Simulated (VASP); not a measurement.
HfS, 2 atoms in the cell. The typed cell holds 2 atoms: a = 3.385 Å, b = 3.385 Å, c = 3.429 Å, α = 90.00°, β = 90.00°, γ = 120.00°. The cell comes from a database or a generator and needn't be the stable form of this composition. The cell isn't the ideal one: atoms moved at random, drawn with an rms of 0.1 Å.

- Program: VASP 6.6.1
- Task: single point
- Functional: optB88-vdW
- Potentials or basis: VASP PAW PBE potentials, release 54 (Hf, S)
- Cutoff: 500 eV
- k mesh: 9 × 9 × 8
- Occupations: fermi-dirac, width 0.02 eV
- Spin: no spin polarisation
- Further INCAR settings: ALGO = Normal; EDIFF = 1.00e-06

Potentials or basis: VASP PAW PBE potentials, release 54 (Hf, S).

The run is started by

```console
$ python run.py
```

Hardware: 1 thread of Intel(R) Xeon(R) Platinum 8375C CPU @ 2.90GHz (Ice Lake), on a shared host.

Problem. How long does it take, and how much memory?

Solution. Wall time 110 s on 1 thread of Intel(R) Xeon(R) Platinum 8375C CPU @ 2.90GHz (Ice Lake), on a shared host, peak memory 0.41 GiB. Counts: scf iterations 12, k points 325.
